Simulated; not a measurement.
SnSe2: the effect of functional

Crystal: SnSe2.

```
Sn Se
1.0
     3.81100    0.00000    0.00000
    -1.90550    3.30042    0.00000
     0.00000    0.00000    6.13600
Sn Se
1 2
Direct
  0.00000 0.00000 0.00000
  0.66667 0.33333 0.75100
  0.33333 0.66667 0.24900
```

Alike in all runs:

| Property | Result |
| --- | --- |
| Program | unnamed code |
| Task | band structure |
| Potentials or basis | all-electron LAPW, scalar-relativistic |
| Basis error allowed | 0.002 eV/atom |
| k mesh | 8 × 8 × 5 |
| Occupations | fermi-dirac, width 0.05 eV |
| Spin | no spin polarisation |

```tsv
functional	cutoff	gap on the mesh (eV)	pressure (GPa)	largest force (eV/Å)
PBEsol	239 eV (chosen from the basis error)	0.74	2.5	0.60
LDA	240 eV (chosen from the basis error)	0.68	0.8	0.48
r2SCAN	239 eV (chosen from the basis error)	1.10	3.6	0.52
PBE	239 eV (chosen from the basis error)	?	?	?
```

**Question.** What does the run with functional PBE give?

**Answer.** gap on the mesh 0.81 eV; pressure 5.5 GPa; largest force 0.79 eV/Å.

Caveats: spin-orbit coupling is left out, which moves the levels of the heavy elements; this functional lacks dispersion, which binds the layers, so the pressure and a relaxed spacing across them are unreliable (some runs).

A k mesh can miss the band edges.

Wall-clock times with 3 atoms in the input: LDA band structure, 9.9 s; PBE band structure, 10 s; PBEsol band structure, 34 s; r2SCAN band structure, 44 s. They ran on 2 threads of AMD EPYC 7R43 (Zen 3) or Intel Xeon 6975P-C (Granite Rapids). Each time covers all that its run computed. The hosts were shared with other jobs. The program was a development build.
